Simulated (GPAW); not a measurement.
# HfN (Fm-3m) in GPAW: notebook

Aim: see how the results for HfN move with the level of theory and the settings. Levels: BP86+D3, r4SCAN+U, PBE+U. Tasks: band structure, single point, electron localisation function.

All numbers are computed with GPAW 26.7.0; they aren't measurements. Logs are shortened: lines on timing, memory, paths and dates and some standing lists are left out, and cuts for length are marked. The log counts tension as positive stress, the text compression.

### 1 Starting point

It takes space group Fm-3m (No. 225, cubic). The conventional cell has a = 4.512 Å, b = 4.512 Å, c = 4.512 Å, α = 90.00°, β = 90.00°, γ = 90.00°. Around Hf (site symmetry m-3m) lie 6 N at 2.26 Å. N (site symmetry m-3m) has 6 Hf at 2.26 Å as nearest neighbours.

### 2 Band structure, BP86+D3, spin-orbit coupling, no magnetisation (volume scaled by 0.92)

The input, run.py:

```python
import numpy as np
import spglib
from ase import Atoms
from ase.calculators.mixing import SumCalculator
from ase.dft.bandgap import bandgap
from ase.io import read, write
from ase.units import GPa
from dftd3.ase import DFTD3
from gpaw import GPAW, PW, setup_paths
from gpaw.spinorbit import soc_eigenstates

setup_paths.insert(0, '.')

atoms = read('HfN.cif')
cell, positions, numbers = spglib.find_primitive(
    (atoms.cell[:], atoms.get_scaled_positions(), atoms.numbers), symprec=1e-4)
atoms = Atoms(numbers, cell=cell, scaled_positions=positions, pbc=True)

calc = GPAW(mode=PW(800),
            xc='GGA_X_B88+GGA_C_P86',
            kpts={'size': (10, 10, 10), 'gamma': True},
            occupations={'name': 'fermi-dirac', 'width': 0.05},
            nbands=19,
            convergence={'density': 1e-05, 'energy': 1e-05},
            maxiter=150,
            txt='gpaw.txt')
atoms.calc = SumCalculator([calc, DFTD3(method='bp', damping='d3zero')])
energy = atoms.get_potential_energy()
forces = atoms.get_forces()
stress = atoms.get_stress()
calc.write('gs.gpw')
write('result.traj', atoms)
print(f'Energy: {energy:.6f} eV')
print('Forces (eV/A):')
print(forces.round(4))
print('Stress (GPa):', (stress / GPa).round(3))
print('Fermi level:', round(calc.get_fermi_level(), 4), 'eV')
print(f'Gap: {bandgap(calc)[0]:.4f} eV, direct: {bandgap(calc, direct=True)[0]:.4f} eV')

path = atoms.cell.bandpath('GXWKGLUWLK,UX', npoints=80, eps=1e-4)
bs_calc = calc.fixed_density(kpts=path, symmetry='off', nbands=28,
                             convergence={'bands': 'CBM+6.0', 'eigenstates': 1e-6}, txt='bands.txt')
bs = bs_calc.band_structure()
bs.write('bs.json')
print(f'Gap on the path: {bandgap(bs_calc)[0]:.4f} eV')

soc = soc_eigenstates(bs_calc, theta=90, phi=45)
np.savetxt('soc_bands.dat', soc.eigenvalues(), fmt='%.4f')
mesh = soc_eigenstates('gs.gpw', theta=90, phi=45)
np.savetxt('soc_mesh.dat', mesh.eigenvalues(), fmt='%.4f')
print('Fermi level with spin-orbit coupling:', round(mesh.fermi_level, 4), 'eV')
```

The input, HfN.cif:

```cif
data_HfN
_cell_length_a 4.38832078
_cell_length_b 4.38832078
_cell_length_c 4.38832078
_cell_angle_alpha 90.00000000
_cell_angle_beta 90.00000000
_cell_angle_gamma 90.00000000
_space_group_name_H-M_alt 'Fm-3m'
_space_group_name_Hall '-F 4 2 3'
_space_group_IT_number 225
loop_
_space_group_symop_operation_xyz
'x,y,z'
'-x,-y,-z'
'-y,x,z'
'y,-x,-z'
'-x,-y,z'
'x,y,-z'
'y,-x,z'
'-y,x,-z'
'x,-y,-z'
'-x,y,z'
'-y,-x,-z'
'y,x,z'
'-x,y,-z'
'x,-y,z'
'y,x,-z'
'-y,-x,z'
'z,x,y'
'-z,-x,-y'
'z,-y,x'
'-z,y,-x'
'z,-x,-y'
'-z,x,y'
'z,y,-x'
'-z,-y,x'
'-z,x,-y'
'z,-x,y'
'-z,-y,-x'
'z,y,x'
'-z,-x,y'
'z,x,-y'
'-z,y,x'
'z,-y,-x'
'y,z,x'
'-y,-z,-x'
'x,z,-y'
'-x,-z,y'
'-y,z,-x'
'y,-z,x'
'-x,z,y'
'x,-z,-y'
'-y,-z,x'
'y,z,-x'
'-x,-z,-y'
'x,z,y'
'y,-z,-x'
'-y,z,x'
'x,-z,y'
'-x,z,-y'
'x,y+1/2,z+1/2'
'-x,-y+1/2,-z+1/2'
'-y,x+1/2,z+1/2'
'y,-x+1/2,-z+1/2'
[... 63 lines left out ...]
'-z+1/2,y,-x+1/2'
'z+1/2,-x,-y+1/2'
'-z+1/2,x,y+1/2'
'z+1/2,y,-x+1/2'
'-z+1/2,-y,x+1/2'
'-z+1/2,x,-y+1/2'
'z+1/2,-x,y+1/2'
'-z+1/2,-y,-x+1/2'
'z+1/2,y,x+1/2'
'-z+1/2,-x,y+1/2'
'z+1/2,x,-y+1/2'
'-z+1/2,y,x+1/2'
'z+1/2,-y,-x+1/2'
'y+1/2,z,x+1/2'
'-y+1/2,-z,-x+1/2'
'x+1/2,z,-y+1/2'
'-x+1/2,-z,y+1/2'
'-y+1/2,z,-x+1/2'
'y+1/2,-z,x+1/2'
'-x+1/2,z,y+1/2'
'x+1/2,-z,-y+1/2'
'-y+1/2,-z,x+1/2'
'y+1/2,z,-x+1/2'
'-x+1/2,-z,-y+1/2'
'x+1/2,z,y+1/2'
'y+1/2,-z,-x+1/2'
'-y+1/2,z,x+1/2'
'x+1/2,-z,y+1/2'
'-x+1/2,z,-y+1/2'
'x+1/2,y+1/2,z'
'-x+1/2,-y+1/2,-z'
'-y+1/2,x+1/2,z'
'y+1/2,-x+1/2,-z'
'-x+1/2,-y+1/2,z'
'x+1/2,y+1/2,-z'
'y+1/2,-x+1/2,z'
'-y+1/2,x+1/2,-z'
'x+1/2,-y+1/2,-z'
'-x+1/2,y+1/2,z'
'-y+1/2,-x+1/2,-z'
'y+1/2,x+1/2,z'
'-x+1/2,y+1/2,-z'
'x+1/2,-y+1/2,z'
'y+1/2,x+1/2,-z'
'-y+1/2,-x+1/2,z'
'z+1/2,x+1/2,y'
'-z+1/2,-x+1/2,-y'
'z+1/2,-y+1/2,x'
'-z+1/2,y+1/2,-x'
'z+1/2,-x+1/2,-y'
'-z+1/2,x+1/2,y'
'z+1/2,y+1/2,-x'
'-z+1/2,-y+1/2,x'
'-z+1/2,x+1/2,-y'
'z+1/2,-x+1/2,y'
'-z+1/2,-y+1/2,-x'
'z+1/2,y+1/2,x'
'-z+1/2,-x+1/2,y'
'z+1/2,x+1/2,-y'
'-z+1/2,y+1/2,x'
'z+1/2,-y+1/2,-x'
'y+1/2,z+1/2,x'
'-y+1/2,-z+1/2,-x'
'x+1/2,z+1/2,-y'
'-x+1/2,-z+1/2,y'
'-y+1/2,z+1/2,-x'
'y+1/2,-z+1/2,x'
'-x+1/2,z+1/2,y'
'x+1/2,-z+1/2,-y'
'-y+1/2,-z+1/2,x'
'y+1/2,z+1/2,-x'
'-x+1/2,-z+1/2,-y'
'x+1/2,z+1/2,y'
'y+1/2,-z+1/2,-x'
'-y+1/2,z+1/2,x'
'x+1/2,-z+1/2,y'
'-x+1/2,z+1/2,-y'
loop_
_atom_site_label
_atom_site_type_symbol
_atom_site_symmetry_multiplicity
_atom_site_Wyckoff_symbol
_atom_site_fract_x
_atom_site_fract_y
_atom_site_fract_z
_atom_site_occupancy
Hf1 Hf 4 a 0.0000000000 0.0000000000 0.0000000000 1
N1 N 4 b 0.5000000000 0.0000000000 0.0000000000 1
```

Potentials or basis: PAW data sets generated in the run's folder for this functional, pw.

Run with:

```sh
$ gpaw-setup -f GGA_X_B88+GGA_C_P86 Hf N
$ OMP_NUM_THREADS=1 python run.py
```

gpaw.txt:

```text
__  _  _
 | _ |_)|_||  |
 |__||  | ||/\| - 26.7.0

Input parameters:
  mode=PW(ecut=800.0),
  convergence={'density': 1e-05, 'energy': 1e-05},
  kpts=MonkhorstPack(size=(10, 10, 10), gamma=True),
  maxiter=150,
  nbands=19,
  occupations=Occupations(name='fermi-dirac', width=0.05),
  xc=XC(name='GGA_X_B88+GGA_C_P86')

Diagonalizing LCAO Hamiltonian
Converting LCAO to pw mode

              N

       Hf

Atoms  # Å, Bohr magnetons
|   | symbol |        x |        y |        z |    initial magnetic moments |
|---|--------|----------|----------|----------|-----------------------------|
| 0 |     Hf | 0.000000 | 0.000000 | 0.000000 | ( 0.0000,  0.0000,  0.0000) |
| 1 |      N | 2.194160 | 2.194160 | 2.194160 | ( 0.0000,  0.0000,  0.0000) |

Unit cell  # Å
| periodic |        x |        y |        z |  lengths |    angles |
|----------|----------|----------|----------|----------|-----------|
|      yes | 0.000000 | 2.194160 | 2.194160 | 3.103011 | 60.000000 |
|      yes | 2.194160 | 0.000000 | 2.194160 | 3.103011 | 60.000000 |
|      yes | 2.194160 | 2.194160 | 0.000000 | 3.103011 | 60.000000 |

Number of symmetries: 48
Symmetry operations  # r_c * U_cc + t_c -> r_c
|    | kind |            matrix            |
|----|------|------------------------------|
|  0 |  σ   |  1, 0, 0,  1, 0,-1,  1,-1, 0 |
|  1 |  C2  |  1, 0, 0,  1,-1, 0,  1, 0,-1 |
|  2 |  E   |  1, 0, 0,  0, 1, 0,  0, 0, 1 |
|  3 |  σ   |  1, 0, 0,  0, 0, 1,  0, 1, 0 |
|  4 |  C4  |  1, 0,-1,  1, 0, 0,  1,-1, 0 |
|  5 |  S6  |  1, 0,-1,  1,-1, 0,  1, 0, 0 |
|  6 |  σ   |  1, 0,-1,  0, 1,-1,  0, 0,-1 |
|  7 |  C3  |  1, 0,-1,  0, 0,-1,  0, 1,-1 |
|  8 |  S6  |  1,-1, 0,  1, 0, 0,  1, 0,-1 |
|  9 |  C4  |  1,-1, 0,  1, 0,-1,  1, 0, 0 |
| 10 |  C3  |  1,-1, 0,  0,-1, 1,  0,-1, 0 |
| 11 |  σ   |  1,-1, 0,  0,-1, 0,  0,-1, 1 |
| 12 |  σ   |  0, 1, 0,  1, 0, 0,  0, 0, 1 |
| 13 |  C4  |  0, 1, 0,  0, 1,-1, -1, 1, 0 |
| 14 |  C3  |  0, 1, 0,  0, 0, 1,  1, 0, 0 |
| 15 |  S6  |  0, 1, 0, -1, 1, 0,  0, 1,-1 |
| 16 |  C2  |  0, 1,-1,  1, 0,-1,  0, 0,-1 |
| 17 |  σ   |  0, 1,-1,  0, 1, 0, -1, 1, 0 |
| 18 |  S4  |  0, 1,-1,  0, 0,-1,  1, 0,-1 |
| 19 |  C4  |  0, 1,-1, -1, 1, 0,  0, 1, 0 |
| 20 |  C3  |  0, 0, 1,  1, 0, 0,  0, 1, 0 |
| 21 |  σ   |  0, 0, 1,  0, 1, 0,  1, 0, 0 |
| 22 |  S6  |  0, 0, 1,  0,-1, 1, -1, 0, 1 |
| 23 |  C4  |  0, 0, 1, -1, 0, 1,  0,-1, 1 |
| 24 |  S4  |  0, 0,-1,  1, 0,-1,  0, 1,-1 |
| 25 |  C3  |  0, 0,-1,  0, 1,-1,  1, 0,-1 |
| 26 |  C2  |  0, 0,-1,  0,-1, 0, -1, 0, 0 |
| 27 |  S6  |  0, 0,-1, -1, 0, 0,  0,-1, 0 |
| 28 |  S4  |  0,-1, 1,  1,-1, 0,  0,-1, 0 |
| 29 |  C4  |  0,-1, 1,  0, 0, 1, -1, 0, 1 |
| 30 |  C2  |  0,-1, 1,  0,-1, 0,  1,-1, 0 |
| 31 |  σ   |  0,-1, 1, -1, 0, 1,  0, 0, 1 |
| 32 |  C3  |  0,-1, 0,  1,-1, 0,  0,-1, 1 |
| 33 |  S6  |  0,-1, 0,  0, 0,-1, -1, 0, 0 |
| 34 |  S4  |  0,-1, 0,  0,-1, 1,  1,-1, 0 |
| 35 |  C2  |  0,-1, 0, -1, 0, 0,  0, 0,-1 |
| 36 |  C2  | -1, 1, 0,  0, 1, 0,  0, 1,-1 |
| 37 |  S6  | -1, 1, 0,  0, 1,-1,  0, 1, 0 |
| 38 |  S4  | -1, 1, 0, -1, 0, 1, -1, 0, 0 |
| 39 |  C3  | -1, 1, 0, -1, 0, 0, -1, 0, 1 |
| 40 |  S6  | -1, 0, 1,  0, 0, 1,  0,-1, 1 |
| 41 |  C2  | -1, 0, 1,  0,-1, 1,  0, 0, 1 |
| 42 |  C3  | -1, 0, 1, -1, 1, 0, -1, 0, 0 |
| 43 |  S4  | -1, 0, 1, -1, 0, 0, -1, 1, 0 |
| 44 |  C2  | -1, 0, 0,  0, 0,-1,  0,-1, 0 |
| 45 |  i   | -1, 0, 0,  0,-1, 0,  0, 0,-1 |
| 46 |  σ   | -1, 0, 0, -1, 1, 0, -1, 0, 1 |
| 47 |  C2  | -1, 0, 0, -1, 0, 1, -1, 1, 0 |

BZ-sampling:
  Number of BZ points: 1000
  Number of IBZ points: 47

  Monkhorst-Pack size: [10, 10, 10]
  Monkhorst-Pack shift: [0.05, 0.05, 0.05]

K-points  # in reciprocal-cell coordinates
|     |                                coordinates |     weight |
|-----|--------------------------------------------|------------|
|   0 | (  0.00000000,   0.00000000,   0.00000000) | 0.00100000 |
|   1 | (  0.10000000,   0.10000000,   0.00000000) | 0.00600000 |
|   2 | (  0.10000000,   0.10000000,   0.10000000) | 0.00800000 |
|   3 | (  0.20000000,   0.10000000,   0.10000000) | 0.01200000 |
|   4 | (  0.20000000,   0.20000000,   0.00000000) | 0.00600000 |
|   5 | (  0.20000000,   0.20000000,   0.10000000) | 0.02400000 |
|   6 | (  0.20000000,   0.20000000,   0.20000000) | 0.00800000 |
|   7 | (  0.30000000,   0.20000000,   0.10000000) | 0.02400000 |
|   8 | (  0.30000000,   0.20000000,   0.20000000) | 0.02400000 |
|   9 | (  0.30000000,   0.30000000,   0.00000000) | 0.00600000 |
| ... |                                            |            |
|  46 | (  0.50000000,   0.50000000,   0.50000000) | 0.00400000 |

Plane wave coefficients: 1106
Cutoff: 800.0 eV

Spin-components: 1 (collinear spins)
Bands:           19
Projectors:      11
Spin-degeneracy: 2
Datatype:        complex128

Density:
  Valence electrons: 17.0
  Components: 1
  Grid points: [21 21 21]
  Charge: 0.0  # |e|

Potential:
  Grid points: [21 21 21]

species:
  Hf:
    name:    Hafnium
    Z:       72.0
    valence: 12
    core:    60
    charge:  0.0  # [|e|]
    compensation charges:
      type: gauss
      rc: 0.41  # [Å]
      lmax: 2
    cutoffs:
      filter: 2.36  # [Å]
      core: 4.02  # [Å]
    projectors
    | kind |    occ | energy [eV] | rcut [Å] |
    |------|--------|-------------|----------|
    |   5s |  2.000 |     -66.945 |    1.397 |
    |   6s |  2.000 |      -5.240 |    1.397 |
    |   5p |  6.000 |     -35.702 |    1.307 |
    |   6p |  0.000 |      -1.482 |    1.307 |
    |   5d |  2.000 |      -2.833 |    1.334 |
    |    d |        |      24.379 |    1.334 |

    Using partial waves for Hf as LCAO basis

  N:
    name:    Nitrogen
    Z:       7.0
    valence: 5
    core:    2
    charge:  0.0  # [|e|]
    compensation charges:
      type: gauss
      rc: 0.18  # [Å]
      lmax: 2
    cutoffs:
      filter: 1.11  # [Å]
      core: 0.96  # [Å]
    projectors
    | kind |    occ | energy [eV] | rcut [Å] |
    |------|--------|-------------|----------|
    |   2s |  2.000 |     -18.684 |    0.603 |
    |   2p |  3.000 |      -7.185 |    0.529 |
    |    s |        |       8.528 |    0.603 |
    |    p |        |      20.026 |    0.529 |
    |    d |        |       0.000 |    0.577 |

    Using partial waves for N as LCAO basis

Reference energy: -411421.655739  # eV

eigensolver:
  PPCG
  Converge bands: occupied
  niter=2

density mixing:
  MSR1-Mixer
  Pratt-step length: 0.05
  Maximum mixing coefficient: 0.75
  Old densities: 10
  SVD Regularization: 0.005
  Good broyden scale: 1.0
  Trust region scale: 1.0
  Backstep threshold: 4.0
  History deletion threshold: 6.0
  Fourier metric: weight=20.0, sigma=0.015

occupation numbers:
  Fermi-Dirac:
    width: 0.0500  # eV

poisson solver:
  ecut: 6400.0  # eV

xc functional:
  name: GGA_X_B88+GGA_C_P86 with 2 nearest neighbor stencil

convergence criteria:
- Maximum integral of absolute [dens]ity change: 1e-05 electrons / valence electron
- Maximum [total energy] change in last 3 cyles: 1e-05 eV / valence electron
- Maximum integral of absolute [eigenst]ate change: 4e-08 eV^2 / valence electron
maximum number of iterations: 150

SCF iterations
|iter     | |      energy | eigst |  dens |
|---------|-|-------------|-------|-------|
|iter:   1| |  -20.633281 | +0.06 |       |
|iter:   2| |  -20.064515 | -2.38 | -0.90 |
|iter:   3| |  -18.705275 | -1.42 | -0.96 |
|iter:   4| |  -18.715223 | -3.07 | -1.64 |
|iter:   5| |  -18.724948 | -3.49 | -1.86 |
|iter:   6| |  -18.724823 | -5.53 | -3.00 |
|iter:   7| |  -18.724825c| -6.54 | -3.57 |
|iter:   8| |  -18.724825c| -7.43c| -4.09 |
|iter:   9| |  -18.724825c| -8.51c| -5.07c|

Converged in 9 steps
Energy contributions relative to reference atoms: (reference = -411421.655739)

Energy contributions:
  Kinetic:          42.020518
  Coulomb:         -38.871430
  Zero:             -0.264859
  External:          0.000000
  Xc:              -21.606047
  Entropy:          -0.006016
  Spinorbit:         0.000000
  ----------------------------
  Free energy:     -18.727834
  Extrapolated:    -18.724825

dipole moment: (-15.852996, -15.852996, -15.852996)  # |e|*Ang

Fermi level: 15.190
Eigenvalues  # (at kpt = [0.000, 0.000, 0.000])
| band index |      eig [eV] | occ [0-2] |
|------------|---------------|-----------|
|          0 |       -47.212 |     2.000 |
|        ... |               |           |
|          3 |       -15.772 |     2.000 |
|          4 |        -2.849 |     2.000 |
|          5 |        12.031 |     2.000 |
|          6 |        12.031 |     2.000 |
|          7 |        12.031 |     2.000 |
|          8 |        14.715 |     2.000 |
[... 8 lines left out ...]
|         17 |        41.539 |     0.000 |
|         18 |        43.435 |     0.000 |

No gap
No difference between direct/indirect transitions

Forces  # eV/Ang
|        x |       y |       z |
|----------|---------|---------|
| -0.00000 | 0.00000 | 0.00000 |  # Hf   0
|  0.00000 | 0.00000 | 0.00000 |  # N    1

Stress tensor  # eV/Ang^3
|         x |         y |         z |
|-----------|-----------|-----------|
| -0.225934 | -0.000000 | -0.000000 |
| -0.000000 | -0.225934 | -0.000000 |
| -0.000000 | -0.000000 | -0.225934 |

# Writing to gs.gpw (mode='')
```

It took 1.8 min on 1 thread of Intel Xeon Platinum 8488C (Sapphire Rapids), shared host; peak memory 0.32 GiB.

Results:

- Free energy: -20.0889 eV
- Pressure: 22.6 GPa
- Band gap along the path: none (metal or under the smearing width)
- Dispersion energy per atom: -0.681 eV

Levels at the corners of the path, in eV from the Fermi level:
```tsv
point	band 13	band 14	band 15	band 16	band 17	band 18	band 19	band 20
Γ	-3.06	-3.06	-3.06	-3.06	-0.60	-0.60	-0.60	-0.60
X	-4.24	-4.24	-3.79	-3.79	-3.45	-3.44	4.41	4.41
W	-5.97	-5.97	-5.14	-5.14	1.12	1.12	1.25	1.25
K	-5.59	-5.59	-5.07	-5.07	-0.96	-0.96	4.18	4.18
Γ	-3.06	-3.06	-3.06	-3.06	-0.60	-0.60	-0.60	-0.60
L	-6.74	-6.74	-6.68	-6.68	3.54	3.54	3.93	3.93
U	-5.59	-5.59	-5.07	-5.07	-0.96	-0.96	4.18	4.18
W	-5.97	-5.97	-5.14	-5.14	1.12	1.12	1.25	1.25
L	-6.74	-6.74	-6.68	-6.68	3.54	3.54	3.93	3.93
K	-5.59	-5.59	-5.07	-5.07	-0.96	-0.96	4.18	4.18
U	-5.59	-5.59	-5.07	-5.07	-0.96	-0.96	4.18	4.18
X	-4.24	-4.24	-3.79	-3.79	-3.45	-3.44	4.41	4.41
```

Caveat: spin-orbit coupling was added after a scalar SCF, so levels and gaps hold it while energy, forces, pressure and moments don't; this program's spin-orbit splittings come out too wide for heavy elements; pairwise dispersion overbinds metals, which lowers pressure and volume.

[end of part 1 of 2]
